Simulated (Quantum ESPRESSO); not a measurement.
# LaGe3Rh under changes of volume

One of the cells (19.843 Å³/atom); the others are scaled copies at fixed shape and fractional positions:

```xyz
5
Lattice="-2.2161 2.2161 5.0507 2.2161 -2.2161 5.0507 2.2161 2.2161 -5.0507" Properties=species:S:1:pos:R:3 pbc="T T T"
La    0.0000    0.0000    5.8455
Rh    0.0000    0.0000    2.4130
Ge    0.0000    0.0000    0.0038
Ge    0.0000    2.2161    3.4539
Ge    2.2161    0.0000    3.4539
```

The cell is a database's computed one.

* Program: Quantum ESPRESSO 7.5
* Functional: LDA
* Potentials or basis: GBRV 1.5 LDA
* Cutoff: 612 eV
* Density cutoff: 4898 eV
* k mesh: 8 × 8 × 8
* Occupations: fermi-dirac, width 0.05 eV
* Spin: no spin polarisation

| volume (Å³/atom) | energy over the lowest point (meV/atom) | pressure (GPa) | largest force (eV/Å) |
| --- | --- | --- | --- |
| 18.653 | 2.00 | 2.0 | 0.115 |
| 19.050 | 0.00 | -0.6 | 0.043 |
| 19.446 | 4.25 | -3.0 | 0.086 |
| 19.843 | ? | ? | ? |
| 20.240 | 28.83 | -7.0 | 0.219 |
| 20.637 | 47.98 | -8.7 | 0.276 |
| 21.034 | 71.00 | -10.1 | 0.328 |

Task: What does the run at 19.843 Å³/atom give?

Result: Energy over the lowest point 14.07 meV/atom; pressure -5.1 GPa; largest force 0.155 eV/Å.

Worked out: A Birch-Murnaghan fit of order 3 (a polynomial in V^(-2/3)) to the other rows has its minimum at 18.97 Å³/atom with B0 = V·E''(V) = 124 GPa and B' = 4.7 at fixed shape and positions, which overstates the stiffness. It gives 14.07 meV/atom at 19.843 Å³/atom, against the run's 14.07, and -dE/dV = -5.0 GPa, against -5.1.

Energies are extrapolated to zero smearing.

Run times: 7 timed runs behind this (LDA single point; inputs of 5 atoms) took 2.4 to 2.9 min of wall time each (median 2.5 min), on 2 MPI ranks of Arm Neoverse V2. Launch command: `OMP_NUM_THREADS=1 mpirun -n 2 pw.x -nk 2 -in pw.in > pw.out`. The hosts were shared with other jobs.
